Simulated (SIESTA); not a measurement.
Crystal: TiNi.

```
Ni Ti
1.0
     2.98807    0.00000    0.00000
     0.00000    2.98807    0.00000
     0.00000    0.00000    2.98807
Ni Ti
1 1
Cartesian
  0.0000 0.0000 0.0000
  1.4940 1.4940 1.4940
```

The cell comes from a database or a generator and needn't be the stable form of this composition.

Base run:

| Item | Value |
| --- | --- |
| Program | SIESTA 5.4.2 |
| Functional | LDA |
| Potentials or basis | PseudoDojo 0.4 standard (LDA files) |
| Basis | DZP (energy shift 0.003 Ry; two zetas on semicore shells) |
| Grid cutoff | 800 Ry |
| Energy shift | 0.003 Ry |
| k mesh | 9 × 9 × 9 |
| Occupations | fermi-dirac, width 0.05 eV |
| Spin | collinear spin, ferromagnetic start |
| Starting moments | [1.0, 1.0] μB |

Its results: band gap on the k mesh none (metal or under the smearing width); pressure -10.1 GPa; net moment 0.00 μB per cell.

Q: The run is repeated on the same cell with these changes: functional from LDA to PBEsol; potentials or basis from PseudoDojo 0.4 standard (LDA files) to PseudoDojo 0.4 standard (PBEsol files). What comes out?

A: Band gap on the k mesh none (metal or under the smearing width); pressure -4.1 GPa; net moment 0.00 μB per cell.

Caveats: short orbitals over semicore shells can move pressures by several GPa; the basis of atomic orbitals isn't converged, which shifts pressures, moduli and gaps.

Not every run made on this cell is shown here.

Wall times with 2 atoms in the input: LDA band structure, 2.8 min on one thread of AMD EPYC 9R45 (Zen 5); PBEsol band structure, 3.9 min on one thread of Arm Neoverse V1. Launch command: `siesta < TiNi.fdf > TiNi.out 2>&1`. Each time covers all that its run computed. The hosts were shared with other jobs.
